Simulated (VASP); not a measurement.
Crystal: As2O3 (Arsenolite).

```
As O
1.0
     0.00000    5.53672    5.53672
     5.53672    0.00000    5.53672
     5.53672    5.53672    0.00000
As O
8 12
Direct
  0.39721 0.39721 0.39721
  0.44163 0.85279 0.85279
  0.39721 0.39721 0.80837
  0.85279 0.44163 0.85279
  0.80837 0.39721 0.39721
  0.85279 0.85279 0.85279
  0.39721 0.80837 0.39721
  0.85279 0.85279 0.44163
  0.92260 0.57740 0.57740
  0.32740 0.67260 0.32740
  0.57740 0.92260 0.92260
  0.67260 0.32740 0.67260
  0.57740 0.92260 0.57740
  0.32740 0.32740 0.67260
  0.92260 0.57740 0.92260
  0.67260 0.67260 0.32740
  0.32740 0.67260 0.67260
  0.57740 0.57740 0.92260
  0.67260 0.32740 0.32740
  0.92260 0.92260 0.57740
```

| Item | Value |
| --- | --- |
| Program | VASP 6.6.1 |
| Task | relaxation of cell and atoms |
| Functional | r2SCAN |
| Potentials or basis | VASP PAW PBE potentials, release 64 (As, O) |
| Cutoff | 600 eV |
| k mesh | 4 × 4 × 4 |
| Occupations | gaussian, width 0.03 eV |
| Spin | no spin polarisation |

At the start: pressure 3.1 GPa; volume 16.97 Å³/atom.

Task: Where does the relaxation end?

Result: Over 7 steps the energy falls by 5.0 meV/atom and the volume is 17.26 Å³/atom (+1.7 %); space group Fd-3m (No. 227, to 0.05 Å).

Step by step:
```
step  energy change (eV)  largest force (eV/Å)  pressure (GPa)  volume (Å³)
   1              0.0000                0.6100            3.13       339.46
   2              0.2853                1.6655           -5.71       356.02
   3             -0.0890                0.1915           -0.04       344.69
   4             -0.0890                0.1763            0.02       344.58
   5             -0.1006                0.0340           -0.02       345.34
   6             -0.1007                0.0172           -0.02       345.28
   7             -0.1008                0.0046           -0.08       345.19
```

Final structure:
```yaml
crystal:
  lattice:
    - [0.00000, 5.56772, 5.56772]
    - [5.56772, 0.00000, 5.56772]
    - [5.56772, 5.56772, 0.00000]
  atoms:
    - { symbol: As, position: [0.39698, 0.39698, 0.39698] }
    - { symbol: As, position: [0.44093, 0.85303, 0.85303] }
    - { symbol: As, position: [0.39698, 0.39698, 0.80907] }
    - { symbol: As, position: [0.85303, 0.44093, 0.85303] }
    - { symbol: As, position: [0.80907, 0.39698, 0.39698] }
    - { symbol: As, position: [0.85303, 0.85303, 0.85303] }
    - { symbol: As, position: [0.39698, 0.80907, 0.39698] }
    - { symbol: As, position: [0.85303, 0.85303, 0.44093] }
    - { symbol: O, position: [0.92390, 0.57610, 0.57610] }
    - { symbol: O, position: [0.32610, 0.67390, 0.32610] }
    - { symbol: O, position: [0.57610, 0.92390, 0.92390] }
    - { symbol: O, position: [0.67390, 0.32610, 0.67390] }
    - { symbol: O, position: [0.57610, 0.92390, 0.57610] }
    - { symbol: O, position: [0.32610, 0.32610, 0.67390] }
    - { symbol: O, position: [0.92390, 0.57610, 0.92390] }
    - { symbol: O, position: [0.67390, 0.67390, 0.32610] }
    - { symbol: O, position: [0.32610, 0.67390, 0.67390] }
    - { symbol: O, position: [0.57610, 0.57610, 0.92390] }
    - { symbol: O, position: [0.67390, 0.32610, 0.32610] }
    - { symbol: O, position: [0.92390, 0.92390, 0.57610] }
```

Caveat: the PAW data sets were made with another functional, which shifts forces and pressure a little.

The r2SCAN cell relaxation behind this (20 atoms in its input) needed 24 min (wall time) on 4 MPI ranks of Intel Xeon Platinum 8488C (Sapphire Rapids). The command was `mpirun -np 4 vasp_std > vasp.out`. The host was shared with other jobs.
